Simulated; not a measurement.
# RbAu (Pm-3m) under several functionals

Plane-wave DFT with scalar-relativistic PAW potentials. The same structure was relaxed (cell and atoms, symmetry kept) in separate runs at each level. No spin polarisation.

```csv
level,cutoff (eV),k mesh,V (Å³/atom),a (Å),gap (eV),B0 (GPa)
LDA,420,12×12×12,29.714,3.902,0.00,23
PBEsol,420,10×10×10,32.559,4.023,0.00,–
PBE,420,10×10×10,36.918,4.195,0.41,12
```

Q: Where does r2SCAN (500 eV, k mesh 10×10×10) fall?

A: V (Å³/atom) 34.410, a (Å) 4.098, gap (eV) 0.53, B0 (GPa) 16. Its volume is between those of PBEsol and PBE. The usual order of volumes, LDA < PBEsol < PBE, holds here (29.714, 32.559, 36.918 Å³/atom). As a rule LDA overbinds; PBEsol, built on the gradient expansion of slowly varying densities, lies between LDA and PBE; PBE's stronger gradient term for exchange weakens bonds. r2SCAN lies 6.8 % under PBE in volume. B0 goes from 22.7 to 12.1 GPa as the volume grows by 24.2 %; on one curve with B' = 5.0 the volume alone, B ∝ V^(−B'), would give 7.7 GPa, and the rest of the difference is the functional's own stiffness. Each gap belongs to its own cell, so it mixes the functional's effect with that of the volume; gaps are the least found on the k mesh or on a band path.

Spin-orbit coupling is left out, which matters for the bands of heavy elements.

Timing: 25 of the runs behind this (inputs of 2 atoms) took 2.1 to 19 s of wall time each (median 5.5 s), on 1 to 4 threads of various Arm Neoverse and Intel Xeon processors (where recorded). For example: PBE single point (7 runs), 3.8 to 5.5 s each on one thread; r2SCAN cell relaxation, 19 s on one thread. This isn't a like-for-like benchmark. Some hosts were shared, so the times are rough. The program was a development build.
